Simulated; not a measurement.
NaHg₂: strain energy, fitted

NaHg₂, P6/mmm, a = 5.182 Å, c = 3.315 Å. The structure is a COD entry; whether it is the stable form wasn't checked. The program: PBE, PAW, 420 eV, Γ-centred 9×9×12 mesh on 3 atoms, Gaussian smearing 0.10 eV; no spin polarisation. Series: biaxial strain in the a-b plane, c and atoms relaxed; x is the strain in per cent. y is the free energy over the unstrained cell, V0 = 25.695 Å³/atom.

```
x (%) y (meV/atom)
 -4.5             ?
 -3.0         12.23
 -1.5          3.02
  0.0          0.00
  1.5          2.32
  3.0          8.20
  4.5         17.49
```

Task: Fit y = c2 x² + c3 x³ to the other rows, turn c2 into a modulus, and predict the missing energy.

Result: Least squares on the rows shown. y = 1.1549 x² − 0.066273 x³. In eV per unit strain² c2 is 11.55; M is the biaxial modulus (E = M V0 ε²): 11.55 × 160.2 / (25.695) = 72 GPa. With a term in x⁴ added, the coefficient of x² becomes 1.101, 5 % less, which shows how far this figure hangs on the form. At x = -4.5 the fit asked for gives 29.43 meV/atom. The run gave 26.69 meV/atom, so the fit is 2.74 meV/atom too high, 10 % of the span of the series, against an rms of 0.21 meV/atom on the fitted rows. The row lies outside the fitted range. With a term in x⁴ added, a fit to the same known rows predicts 30.90 meV/atom, further off still.

Spin–orbit coupling is left out, which can shift energies with elements as heavy as these.

Wall time of the runs with 3 atoms in the input, where recorded: PBE single point, 6.1 s; PBE cell relaxation (6 runs), 14 to 33 s each. They ran on one thread (processor not recorded). This isn't a like-for-like benchmark. The program was a development build.
